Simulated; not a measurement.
A run on Al$_{2}$Ru that went wrong

Someone meant to compute Al$_{2}$Ru with PBEsol, plane waves and PAW and wrote this input.

```yaml
crystal:
  lattice:
    - [-1.56042162, 1.56042162, 4.22180559]
    - [1.56042162, -1.56042162, 4.22180559]
    - [1.56042162, 1.56042162, -4.22180559]
  atoms:
    - { symbol: Al, position: [0.65920219, 0.65920219, 0.0] }
    - { symbol: Al, position: [0.34079781, 0.34079781, 0.0] }
    - { symbol: Ru, position: [0.0, 0.0, 0.0] }
basis:
  ecutwfc: 420
kpoints:
  mp_grid: { grid: [18, 18, 18] }
hamiltonian:
  xc: pbesol
scf:
  occupations: { method: gaussian, width: 0.1 }
output:
  forces: true
  stress: true
  eigenvalues: true
magnetization:
  spin_orbit: true
```

Command:

```bash
dft run input.yaml --threads 1 --pin off --max-ram 2560MiB --backend cpu --events-out ev --progress --plain --runs-dir out
```

The program printed:

```text
Error: inconsistent input (magnetization.spin_orbit, magnetization.noncollinear): true requires noncollinear: true — spin–orbit coupling acts on 2-spinor wavefunctions; set both flags
```

Problem. Why did this happen?

Solution. The fault is spin-orbit coupling without non-collinear spin. The coupling acts on two-component spinors. The cure is the spin-orbit key removed, as no coupling was intended (to keep it, non-collinear spin must be switched on).

The change to the input:

```diff
-magnetization:
-  spin_orbit: true
```

Result of the mended run: a pressure of -0.43 GPa, a largest force of 0.049 eV/Å, no gap.

Time of the mended run: 22 s on 1 thread of Arm Neoverse V1, on a shared host, peak memory 0.49 GiB.